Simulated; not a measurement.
Input and command of a calculation (plane waves; scalar-relativistic PAW potentials unless the input names others):

```yaml
crystal:
  lattice:
    - [3.7990445872, 0.0, -0.1461632141]
    - [0.0, 3.9058287862, 0.0]
    - [-0.0889927328, 0.0, 2.4824660832]
  atoms:
    - { symbol: Be, position: [0.3108600689, 0.2958073461, -0.0455962209] }
    - { symbol: Be, position: [0.6847564971, 0.7041926539, 0.0200983253] }
    - { symbol: Be, position: [0.1891399311, 0.7958073461, 0.5455962209] }
    - { symbol: Be, position: [0.8152435029, 0.2041926539, 0.4799016747] }
basis:
  ecutwfc: 420
kpoints:
  mp_grid: { grid: [10, 10, 14] }
hamiltonian:
  xc: pbe
scf:
  occupations: { method: fermi_dirac, width: 0.3 }
  n_extra_bands: 0
  max_iter: 50
output:
  forces: true
  eigenvalues: true
  stress: true
```

```bash
dft run input.yaml --threads 1 --pin off --max-ram 1331MiB --backend cpu --events-out ev --progress --plain --runs-dir out
```

Q: Will this input run?

A: The program refuses it, because of too few bands (scf.n_extra_bands: not typed → 0). Also changed, but not at fault: scf.occupations: {"method": "gaussian", "width": 0.1} → {"method": "fermi_dirac", "width": 0.3}. With the sound run's settings it is accepted.

Abridged log:
```
Error: inconsistent input (scf.n_extra_bands, scf.occupations.method): n_bands = 4 leaves no empty band above the 4 bands per channel that the deck's 8 electrons occupy, and the occupations search for the Fermi level (a smearing at a finite width, or tetrahedra): a level found among occupied bands alone can fill a metal as an insulator; raise scf.n_extra_bands until at least 5 bands are solved (omitted, it auto-derives to 9) (see scf.n_extra_bands in the input reference)
```